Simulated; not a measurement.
**NaIn: stiffness from a series of strains**

```
CELL_PARAMETERS angstrom
0.00000 3.66600 3.66600
3.66600 0.00000 3.66600
3.66600 3.66600 0.00000
ATOMIC_POSITIONS crystal
Na 0.00000 0.00000 0.00000
Na 0.25000 0.25000 0.25000
In 0.50000 0.50000 0.50000
In 0.75000 0.75000 0.75000
```

Atoms are numbered in the order listed.

The cell is COD entry 1538895, as deposited and not checked against the literature; nothing was relaxed.

No spin–orbit coupling, which matters for the heavy atoms here.

All numbers below come from an electronic-structure code, DFT, PBEsol, all-electron LAPW, scalar-relativistic.

The runs use a Γ-centred 9×9×9 k mesh, Fermi–Dirac smearing of 0.08 eV, basis error target 1 meV/atom, no spin polarisation.

The strain is applied along the Cartesian axes of the cell as listed (γ is the engineering shear, twice εxy = εyz = εzx). Fractional coordinates are held (clamped ions).

σ is the change of stress from the unstrained cell, whose pressure is -0.18 GPa (positive in compression); in σ tension is positive, so slopes are stress–strain coefficients at that pressure. In a metal the k mesh adds noise.

Only quantities that a quadratic follows smoothly over the whole series are listed; rougher ones are left out.

```tsv
γ	σxy (GPa)
-0.0200	-0.49
0.0000	0.00
0.0100	0.22
0.0200	0.44
```

**Question.** Fit the series and read off the stiffness at zero strain.

**Answer.** Least-squares fits y = p0 + p1 x + p2 x² to the rows give σxy (GPa): p1 = 23.2, p2 = -57. So C44 (clamped ions) = 23 GPa.

**Question.** One run, at γ = -0.0100, is withheld. Predict its row.

**Answer.** The fits give -0.24; the run gave -0.23.

Cost: 5 timed runs behind this (inputs of 4 atoms) took 70 to 76 s of wall time each (median 73 s), on one thread of Arm Neoverse V1. Launch command: `dft run input.yaml --threads 1 --pin off --max-ram 4096MiB --backend cpu --events-out ev --progress --plain --runs-dir out`. The hosts were shared, and the program was a development build.
